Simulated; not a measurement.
# TaS2: stress in a strained cell

Aim: deform TaS2 (zz strain of +2 %) and compute stress, forces and field gradients with LAPW, PAW and all-electron datasets made for the crystal.

Program: an electronic-structure code. Level of theory: DFT PBE, scalar-relativistic. These are calculated values, not measurements.

## Step 1: The system as given

Symmetry: P6_3/mmc, No. 194, hexagonal system. The conventional cell has a = 3.314 Å, b = 3.314 Å, c = 12.097 Å, α = 90.00°, β = 90.00°, γ = 120.00°. Ta (site symmetry -6m2) is surrounded by 6 S at 2.47 Å. S (site symmetry 3m) has 3 Ta at 2.47 Å as nearest neighbours.

As a file:

```xyz
6
Lattice="3.3140 0.0000 0.0000 -1.6570 2.8700 0.0000 0.0000 0.0000 12.0970" Properties=species:S:1:pos:R:3 pbc="T T T"
Ta    0.0000    0.0000    3.0242
Ta    0.0000    0.0000    9.0727
S     0.0000    1.9133    1.4662
S     1.6570    0.9567    7.5147
S     0.0000    1.9133    4.5823
S     1.6570    0.9567   10.6308
```

Atoms are numbered in the order of the input: Ta1, Ta2, S3, S4, S5, S6.

## Step 2: After the deformation

Space group P6_3/mmc before, P6_3/mmc after.

## Step 3: Full-potential LAPW

input.yaml reads:

```yaml
crystal:
  lattice:
    - [3.3140007846, 0.0, 0.0]
    - [-1.6570003923, 2.8700088676, 0.0]
    - [0.0, 0.0, 12.33894]
  atoms:
    - { symbol: Ta, position: [0.0, 0.0, 0.25] }
    - { symbol: Ta, position: [0.0, 0.0, 0.75] }
    - { symbol: S, position: [0.3333333333, 0.6666666667, 0.1212] }
    - { symbol: S, position: [0.6666666667, 0.3333333333, 0.6212] }
    - { symbol: S, position: [0.3333333333, 0.6666666667, 0.3788] }
    - { symbol: S, position: [0.6666666667, 0.3333333333, 0.8788] }
kpoints:
  mp_grid: { grid: [7, 7, 2] }
  band_path:
    path:
      - [0.0, 0.0, 0.0]
      - [0.5, 0.0, 0.0]
      - [0.3333333333, 0.3333333333, 0.0]
      - [0.0, 0.0, 0.0]
      - [0.0, 0.0, 0.5]
      - [0.5, 0.0, 0.5]
      - [0.3333333333, 0.3333333333, 0.5]
      - [0.0, 0.0, 0.5]
      - [0.5, 0.0, 0.5]
    npoints: 5
scf:
  occupations: { method: fermi_dirac, width: 0.01 }
hamiltonian:
  xc: pbe
  pseudopotentials: { kind: all_electron, lapw: { basis_error: 0.0005 } }
output:
  forces: true
  stress: true
  eigenvalues: true
```

Command:

```bash
$ dft run input.yaml --threads 2 --pin off --max-ram 8192MiB --backend cpu --events-out ev --progress --plain --runs-dir out
```

The log of the run, shortened:

```text
LAPW: plane waves up to 8.689 Å⁻¹, error target 5.0e-4 eV per atom; small_component_spin mean_spin; S in spheres of 1.066 Å, 14 of its electrons in bands, Dirac shells []; Ta in spheres of 1.421 Å, 43 of its electrons in bands, Dirac shells []
[...]
Pseudopotentials: kind: all_electron
Pseudopotential: Ta, LAPW, valence charge 43, Koelling and Harmon's equation, gaussian nucleus
Pseudopotential: S, LAPW, valence charge 14, Koelling and Harmon's equation, gaussian nucleus
Functional definition: PBE
[...]
Crystal: 6 atoms, lattice volume = 117.358 Å³
Basis set: ecut = 287.66884025591474 eV, 1313 PW (Γ), exchange–correlation at level 2
Bands: 86, of which v1, the nominal top of the filled ones, is band 71 counted from 1 (70 counted from 0)
Symmetry: 24 space group operations
Space group: P63/mmc (ITA 194), of the structure as read, at distance tolerance 4.9e-5 Å
k-points: 16 of 98
[...]
SCF iter   1: F=—  HF=-892596.311270 eV  |F-HF|=—  |Δ(HF+E_count)|=         —  Δρ=4.24e-2  dr2=2.73e0  ethr=1.92e-3  ⟨swp⟩=2.0  Hψ=8842  notcnv=0
[...]
the basis was enlarged: its passes take 8.7 MiB over the memory plan, 2 of 2 planned eigensolver slots
[...]
SCF iter   9: F=-892595.197901 eV  HF=-892595.197901 eV  |F-HF|=7.52e-8  |Δ(HF+E_count)|=   1.24e-6  Δρ=1.02e-5  dr2=5.54e-8  ethr=6.48e-10  ⟨swp⟩=3.0  Hψ=3953  notcnv=0
[...]
NSCF: frozen V_eff on 41 k-points
SCF converged after 9 iterations
Free energy (F): -892595.197901 eV
[...]
E sigma→0 (E₀):  -892595.197102 eV
Entropy (-TS):   -0.001598 eV (-0.266 meV/atom)
Fermi energy:    11.925573 eV
[...]
--- Forces (eV/Å), atoms counted from 1 ---
  atom   1  Ta     0.00000000    -0.00000000     0.00000000
  atom   2  Ta     0.00000000     0.00000000     0.00000000
  atom   3  S      0.00000000     0.00000000     0.42208393
  atom   4  S      0.00000000    -0.00000000     0.42208393
  atom   5  S     -0.00000000     0.00000000    -0.42208393
  atom   6  S      0.00000000    -0.00000000    -0.42208393
[...]
--- Stress (GPa, compression-positive) ---
        1.330311       0.000000       0.000000
        0.000000       1.330311       0.000000
        0.000000       0.000000      -1.503295
  P = ⅓ Tr σ = 0.3858 GPa (3.858 kbar)
--- Band table (eV; the first three rows and the last of 16) ---
[...]
```

Wall time 31 s (2 threads of Intel Xeon Platinum 8488C (Sapphire Rapids), shared host); peak memory 0.7 GiB.

This run gives: pressure 0.39 GPa; no gap; largest force 0.422 eV/Å.

## Step 4: PAW on the default files

input.yaml reads:

```yaml
crystal:
  lattice:
    - [3.3140007846, 0.0, 0.0]
    - [-1.6570003923, 2.8700088676, 0.0]
    - [0.0, 0.0, 12.33894]
  atoms:
    - { symbol: Ta, position: [0.0, 0.0, 0.25] }
    - { symbol: Ta, position: [0.0, 0.0, 0.75] }
    - { symbol: S, position: [0.3333333333, 0.6666666667, 0.1212] }
    - { symbol: S, position: [0.6666666667, 0.3333333333, 0.6212] }
    - { symbol: S, position: [0.3333333333, 0.6666666667, 0.3788] }
    - { symbol: S, position: [0.6666666667, 0.3333333333, 0.8788] }
kpoints:
  mp_grid: { grid: [7, 7, 2] }
scf:
  occupations: { method: fermi_dirac, width: 0.01 }
hamiltonian:
  xc: pbe
  pseudopotentials: { kind: paw }
output:
  forces: true
  stress: true
  eigenvalues: true
  efg: { contact_densities: true }
  write_density: true
  write_potential: true
  elf: true
  volumetric_format: npy
```

Command:

```bash
$ dft run input.yaml --threads 2 --pin off --max-ram 8192MiB --backend cpu --events-out ev --progress --plain --runs-dir out
```

The log of the run:

```text
Ta: output.efg is read without spin–orbit coupling, which moves field gradients at and beside such atoms by some per cent and up to a factor of two; PAW files take it under magnetization.noncollinear and magnetization.spin_orbit
Engine: dft
Pseudopotentials: kind: paw
Pseudopotential: Ta, paw, valence charge 13, recommended cutoff 420 eV (normal)
Pseudopotential: S, paw, valence charge 6, recommended cutoff 420 eV (normal)
Functional definition: PBE
  parameter kappa = 0.804
  parameter beta = 0.06672455060314922
  exchange = pbe_x(kappa = kappa, mu = beta*pi^2/3)
  correlation = pbe_c(beta = beta)
Crystal: 6 atoms, lattice volume = 117.358 Å³
Basis set: ecut = 420 eV, 2357 PW (Γ), exchange–correlation on 48×48×180 points (8 copies of the dense FFT grid, shifted against one another)
Bands: 31, of which v1, the nominal top of the filled ones, is band 25 counted from 1 (24 counted from 0)
Symmetry: 24 space group operations
Space group: P63/mmc (ITA 194), of the structure as read, at distance tolerance 4.9e-5 Å
k-points: 16 of 98
Non-local potential: Ta, projectors of the file, l = 0: 3, l = 1: 2, l = 2: 2, l = 3: 1
Non-local potential: S, projectors of the file, l = 0: 2, l = 1: 2, l = 2: 2
PAW form: soft (Blöchl's): semilocal exchange-correlation on the pseudo side does not see the compensation charge
PAW one-centre angular grid: Ta, 590 points (default); XC on 64 Gauss nodes
PAW one-centre angular grid: S, 110 points (default); XC on 64 Gauss nodes
Initial density: superposition of atomic densities (neutral atoms: chi_scale 0, normalization atom), corrected by the library's trained network
Initial wavefunctions: pseudopotential atomic-orbital guess
Functional: x = pbe(κ = 0.804, μ = 0.2195149727645171), c = pbe(β = 0.06672455060314922)
SCF iter   1: F=—  HF=-23479.040778 eV  |F-HF|=—  |Δ(HF+E_count)|=         —  Δρ=3.40e-3  dr2=5.21e-3  ethr=1.77e-3  ⟨swp⟩=6.1  Hψ=2274  notcnv=0
preconditioner: auto → LDOS  [insulator: Δε(μ)=0.058 eV  Ē_g=8.153 eV  σ=0.010 eV  W_gap=0.50  n_scr=26 (ndim 8)  ℏωp=20.0 eV  f_vac=0.011  D(μ)=5.07/eV (n_scr^D=52)  ε∞_Penn≈7.0  β→1.0]
SCF iter   2: F=—  HF=-23479.049703 eV  |F-HF|=—  |Δ(HF+E_count)|=   8.92e-3  Δρ=7.50e-4  dr2=6.50e-4  ethr=1.04e-5  ⟨swp⟩=3.0  Hψ=1115  notcnv=0  defer=20
SCF iter   3: F=—  HF=-23479.049708 eV  |F-HF|=—  |Δ(HF+E_count)|=   4.92e-6  Δρ=3.28e-4  dr2=1.41e-4  ethr=1.30e-6  ⟨swp⟩=2.0  Hψ=815  notcnv=0  defer=20
SCF iter   4: F=—  HF=-23479.049692 eV  |F-HF|=—  |Δ(HF+E_count)|=   1.55e-5  Δρ=1.38e-4  dr2=2.52e-5  ethr=2.81e-7  ⟨swp⟩=2.0  Hψ=673  notcnv=0  defer=20
SCF iter   5: F=—  HF=-23479.049731 eV  |F-HF|=—  |Δ(HF+E_count)|=   3.92e-5  Δρ=4.21e-5  dr2=1.71e-6  ethr=5.04e-8  ⟨swp⟩=2.2  Hψ=698  notcnv=0  defer=20
SCF iter   6: F=—  HF=-23479.049732 eV  |F-HF|=—  |Δ(HF+E_count)|=   6.50e-7  Δρ=1.07e-5  dr2=2.57e-7  ethr=3.43e-9  ⟨swp⟩=2.1  Hψ=737  notcnv=0  defer=20
SCF iter   7: F=-23479.049732 eV  HF=-23479.049732 eV  |F-HF|=5.09e-11  |Δ(HF+E_count)|=   5.20e-9  Δρ=1.27e-6  dr2=1.64e-9  ethr=2.00e-10  ⟨swp⟩=13.0  Hψ=3402  notcnv=0
SCF 1 converged in 7 iterations: F = -23479.049732 eV  dr2 = 1.64e-9
SCF converged after 7 iterations
Free energy (F): -23479.049732 eV
Harris-Foulkes:  -23479.049732 eV  (|F-HF|=5.09e-11)
Internal energy: -23479.048124 eV  (E = F + TS)
E sigma→0 (E₀):  -23479.048928 eV
Entropy (-TS):   -0.001608 eV (-0.268 meV/atom)
Fermi energy:    9.450354 eV
--- Per-component energies (eV) ---
  E_band       = -387.640234
  E_kinetic    = 1158.975985
  E_local      = -2891.637502  (includes V_loc(G=0)·N_el)
  E_nonlocal   = 142.091503
  E_hartree    = 1103.772829
  E_xc         = -826.026804
  E_vxc        = -758.745612  (∫ρ·V_xc dr)
  E_paw        = -19194.284430  (= ΣΔE_a)
  E_vpaw       = -245.870543  (= ΣTr[D̂ρ^β])
  E_aug_tail   = 0.000312  (compensation charges beyond the density's cutoff)
  E_ewald      = -2971.940016
  E_smearing   = -0.001608  (= −TS)
  E_closure    = 0.000000  (closes the sum)
  Σ components = -23479.049732   (vs F -23479.049732, Δ=0.00e0)
--- Forces (eV/Å), atoms counted from 1 ---
  atom   1  Ta     0.00000000    -0.00000000     0.00000000
  atom   2  Ta     0.00000000     0.00000000     0.00000000
  atom   3  S     -0.00000000    -0.00000000     0.42718787
  atom   4  S     -0.00000000     0.00000000     0.42718787
  atom   5  S      0.00000000    -0.00000000    -0.42718787
  atom   6  S      0.00000000     0.00000000    -0.42718787
  max |Σ_I F_I| component: 5.55e-17 eV/Å
--- Stress (GPa, compression-positive) ---
        1.264036      -0.000000       0.000000
        0.000000       1.264036       0.000000
        0.000000       0.000000      -1.557201
  P = ⅓ Tr σ = 0.3236 GPa (3.236 kbar)
--- PAW observables at the nuclei: V_zz in 10²¹ V/m², potentials from the cell's mean, atoms counted from 1 ---
  atom   1  Ta V_zz =   -15.992855   η = 0.0000   by run symmetry: allowed
            electrostatic potential = -14487.698770 V   contact ρ = 8154452.289563 e/Å³
  atom   2  Ta V_zz =   -15.992855   η = 0.0000   by run symmetry: allowed
            electrostatic potential = -14487.698770 V   contact ρ = 8154452.289563 e/Å³
  atom   3  S  V_zz =    -2.891048   η = 0.0000   by run symmetry: allowed
            electrostatic potential = -1637.258678 V   contact ρ = 19769.818974 e/Å³
  atom   4  S  V_zz =    -2.891048   η = 0.0000   by run symmetry: allowed
            electrostatic potential = -1637.258678 V   contact ρ = 19769.818974 e/Å³
  atom   5  S  V_zz =    -2.891048   η = 0.0000   by run symmetry: allowed
            electrostatic potential = -1637.258678 V   contact ρ = 19769.818974 e/Å³
  atom   6  S  V_zz =    -2.891048   η = 0.0000   by run symmetry: allowed
            electrostatic potential = -1637.258678 V   contact ρ = 19769.818974 e/Å³
--- Band table (eV; the first three rows and the last of 16) ---
  k-point 0: bands = ["-58.5055", "-58.5055", "-25.0218", "-25.0217", "-24.8913", "-24.8913", "-24.8913", "-24.8913", "-4.6816", "-4.4312", "-3.3148", "-2.8699", "3.2935", "4.3995", "6.8313", "7.1510", "7.1510", "7.1863", "7.1863", "8.2439", "8.2439", "8.2781", "8.2781", "9.0607", "9.9703", "11.0053", "12.6450", "12.6450", "12.6821", "12.6821", "12.7890"]
  k-point 1: bands = ["-58.5055", "-58.5055", "-25.0218", "-25.0218", "-24.8913", "-24.8913", "-24.8913", "-24.8913", "-4.5727", "-4.5727", "-3.0796", "-3.0796", "3.7591", "3.7591", "7.1683", "7.1683", "7.1683", "7.1683", "7.8336", "7.8336", "8.2614", "8.2614", "8.2614", "8.2614", "10.6929", "10.6929", "12.6505", "12.6505", "12.6505", "12.6505", "12.8231"]
  k-point 2: bands = ["-58.5027", "-58.5027", "-25.0105", "-25.0104", "-24.9515", "-24.9515", "-24.9051", "-24.9051", "-4.3994", "-4.1529", "-3.2028", "-2.7958", "3.6457", "4.7346", "6.3356", "6.4054", "6.4524", "7.3808", "7.4391", "7.4551", "7.8000", "7.8814", "8.0626", "9.0446", "9.8448", "10.3308", "12.2041", "12.4937", "12.6767", "12.7032", "12.8979"]
  k-point 15: bands = ["-58.4895", "-58.4895", "-25.1450", "-25.1450", "-25.0581", "-25.0581", "-24.9562", "-24.9562", "-2.6504", "-2.6504", "-2.4355", "-2.4355", "4.5268", "4.5268", "4.6143", "4.6143", "5.7621", "5.7621", "6.1558", "6.1558", "6.6171", "6.6171", "7.6973", "7.6973", "9.9213", "9.9213", "12.2986", "12.2986", "13.3885", "13.3885", "14.1835"]
```

It took 2.8 s on 2 threads of Intel Xeon Platinum 8488C (Sapphire Rapids), shared host; peak memory 0.53 GiB.

This run gives: pressure 0.32 GPa; no gap; largest force 0.427 eV/Å; Vzz Ta1 -15.99 (η = 0.00), S3 -2.89 (η = 0.00) (10²¹ V/m²).

Density in a lattice plane of the grid's cell (edges 3.31 and 12.34 Å, at 0.000 of the third edge), which holds Ta.

Ten even steps from '0' (0.01 e/Å³) to '9' (3.65 e/Å³):
```
000000
000100
001110
840004
891019
840004
001110
000100
000000
000000
000000
000100
001110
840004
891019
840004
001110
000100
000000
000000
```
Columns run along the first of these edges and rows up along the second, over one cell in 6 and 20 even steps from the bottom left corner. Atoms in the plane (fractional): Ta at (0.00, 0.25), Ta at (0.00, 0.75).

ELF in the same plane.

Values, 12 rows by 6 columns:
```
0.07 0.21 0.66 0.77 0.66 0.21
0.21 0.18 0.58 0.72 0.58 0.18
0.02 0.71 0.18 0.29 0.18 0.71
0.21 0.18 0.58 0.72 0.58 0.18
0.07 0.21 0.66 0.77 0.66 0.21
0.00 0.01 0.03 0.04 0.03 0.01
0.07 0.21 0.66 0.77 0.66 0.21
0.21 0.18 0.58 0.72 0.58 0.18
0.02 0.71 0.18 0.29 0.18 0.71
0.21 0.18 0.58 0.72 0.58 0.18
0.07 0.21 0.66 0.77 0.66 0.21
0.00 0.01 0.03 0.04 0.03 0.01
```
Columns run along the first of these edges and rows up along the second, over one cell in 6 and 12 even steps from the bottom left corner. Atoms in the plane (fractional): Ta at (0.00, 0.25), Ta at (0.00, 0.75).

Both are smooth fields of the valence electrons: close to the nuclei they are not physical.

The highest ELF values outside the cores: 0.94 beside S, off the lines to its neighbours, 0.9 Å from S; 0.87 in the shell around S, 0.8 Å from S.

(Part 1 of 2 ends here.)
